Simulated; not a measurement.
# AgI: a single-point run

Wanted: a converged single-point run for AgI, and a check of what comes out. The structure is shown as the input types it.

Computed with an electronic-structure code (density functional or hybrid calculation with the settings of its input, plane waves (as first typed), unless a step's input says otherwise).

## (1) The starting structure

It takes space group P6_3mc (No. 186, hexagonal). The conventional cell has a = 4.651 Å, b = 4.651 Å, c = 7.600 Å, α = 90.00°, β = 90.00°, γ = 120.00°. Ag (site symmetry 3m) is surrounded by 4 I at 2.85 Å. I (site symmetry 3m) is surrounded by 4 Ag at 2.85 Å.

Structure file:

```
CELL_PARAMETERS angstrom
4.65074 0.00000 0.00000
-2.32537 4.02766 0.00000
0.00000 0.00000 7.59972
ATOMIC_POSITIONS crystal
Ag 0.66667 0.33333 0.62752
Ag 0.33333 0.66667 0.12752
I 0.66667 0.33333 0.00248
I 0.33333 0.66667 0.50248
```

## (2) The run

Contents of input.yaml:

```yaml
crystal:
  lattice:
    - [4.6507421514, 0.0, 0.0]
    - [-2.3253710757, 4.0276608495, 0.0]
    - [0.0, 0.0, 7.5997163705]
  atoms:
    - { symbol: Ag, position: [0.6666666667, 0.3333333333, 0.6275238183] }
    - { symbol: Ag, position: [0.3333333333, 0.6666666667, 0.1275238183] }
    - { symbol: I, position: [0.6666666667, 0.3333333333, 0.0024761817] }
    - { symbol: I, position: [0.3333333333, 0.6666666667, 0.5024761817] }
kpoints:
  mp_grid: { grid: [6, 6, 2] }
hamiltonian:
  xc: pbe
scf:
  occupations: { method: fixed }
  n_extra_bands: 5
  mixing: { beta: 0.005 }
  max_iter: 76
output:
  forces: true
  stress: true
  eigenvalues: true
```

Launch:

```sh
$ dft run input.yaml --threads 4 --pin off --max-ram 3686MiB --backend cpu --events-out ev --progress --plain --runs-dir out
```

**Question.** How will this run end, and is anything wrong with its input?

The program finished normally. That alone doesn't make the input a sound one.

In the input, scf.mixing.beta is 0.005. What could go wrong: mixing too weak. Here it converged all the same; such a setting changes the road, not the converged state.

Run again and compare: delete scf.mixing.beta (the default then holds).

Timing: of two timed runs behind this (inputs of 4 atoms), the shorter took 2 s of wall time and the longer 2.5 s, on 4 threads of Arm Neoverse V1. Among them: PBE single point, 2 s. The hosts were shared, so the times are rough. The program was a development build.
